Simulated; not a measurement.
# Calculated electrostatic potentials at the F nuclei for CaAlF5

Cell: a Materials Project structure (computed, not necessarily an observed phase), atoms as given.

Space group C2/c (No. 15); a = 8.7299, b = 6.3067, c = 7.3196 Å, β = 114.91°.

| site | Wyckoff | site symmetry | x | y | z |
| --- | --- | --- | --- | --- | --- |
| Ca | 4e | 2 | 0.5000 | 0.9549 | 0.2500 |
| Al | 4a | -1 | 0.0000 | 0.0000 | 0.5000 |
| F5 | 8f | 1 | 0.2218 | 0.0176 | 0.6136 |
| F9 | 4e | 2 | 0.5000 | 0.4406 | 0.7500 |
| F11 | 8f | 1 | 0.4884 | 0.2165 | 0.0277 |

One atom of each set is listed; the run and its k-mesh use a cell of 14 atoms with edges of 5.38, 5.38, 7.32 Å.

Level of theory: DFT, r2SCAN, plane waves and PAW, scalar-relativistic, 500 eV cutoff, Γ-centred 4×4×3 k-points, Fermi–Dirac smearing 0.02 eV.

The potential at a nucleus is that of all electrons and the other nuclei. A higher potential binds the core electrons more strongly, so differences between sites of one element are the initial-state part of core-level shifts.

Q: Rank the F sites by the potential at the nucleus, lowest first, and give each against the lowest.
A. F5: 1 Al at 1.76 Å, 1 Ca at 2.21 Å, angle 179°
B. F9: 2 Al at 1.87 Å, angle 157°; also 1 Ca at 2.49 Å
C. F11: 1 Al at 1.81 Å, 2 Ca at 2.29–2.34 Å

A: A (0.00 V), C (0.69 V), B (1.28 V).

The run behind this (14 atoms in its input) took 19 s (wall time) on one thread of Intel Xeon 6975P-C (Granite Rapids). Launch command: `dft run input.yaml --threads 1 --pin off --max-ram 2560MiB --backend cpu --events-out ev --progress --plain --runs-dir out`. The host was shared, and the program was a development build.
